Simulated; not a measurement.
Stress against strain in KCl

```xyz
2
Lattice="0.0000 3.1561 3.1561 3.1561 0.0000 3.1561 3.1561 3.1561 0.0000" Properties=species:S:1:pos:R:3 pbc="T T T"
K     0.0000    0.0000    0.0000
Cl    3.1561    3.1561    3.1561
```

Atoms are numbered in the order listed.

Structure: COD 9003114, as refined from experiment and not relaxed.

Computed with DFT, PBEsol, all-electron LAPW, scalar-relativistic.

Numerical set-up: a Γ-centred 7×7×7 k mesh, Fermi–Dirac smearing of 0.03 eV, basis error target 0.5 meV/atom, no spin polarisation.

The strain is applied along the Cartesian axes of the cell as listed (the other components stay zero). Fractional coordinates are held (clamped ions).

σ is the change of stress from the unstrained cell, whose pressure is -0.56 GPa (positive in compression); in σ tension is positive, so slopes are stress–strain coefficients at that pressure.

Only quantities that a quadratic follows smoothly over the whole series are listed; rougher ones are left out.

```csv
εzz,σzz (GPa),σxx (GPa)
-0.0200,-0.84,-0.11
-0.0100,-0.39,-0.06
0.0000,0.00,0.00
0.0200,0.61,0.11
```

Q: Fit the series and read off the stiffness at zero strain.

A: Least-squares fits y = p0 + p1 x + p2 x² to the rows give σzz (GPa): p1 = 36.2, p2 = -290; σxx (GPa): p1 = 5.54, p2 = 4.5. So C11 = 36 GPa and C12 = 6 GPa, which gives B = (C11 + 2 C12)/3 = 16 GPa.

Q: One run, at εzz = 0.0100, is withheld. Predict its row.

A: The fits give 0.33, 0.05; the run gave 0.33, 0.05.

Timing: 5 timed runs behind this (inputs of 2 atoms) needed 4 to 5.3 s of wall time each (median 5.1 s), on one thread of Intel Xeon 6975P-C (Granite Rapids) or Intel Xeon Platinum 8488C (Sapphire Rapids). Launch command: `dft run input.yaml --threads 1 --pin off --max-ram 3072MiB --backend cpu --events-out ev --progress --plain --runs-dir out`. The hosts were shared, and the program was a development build.
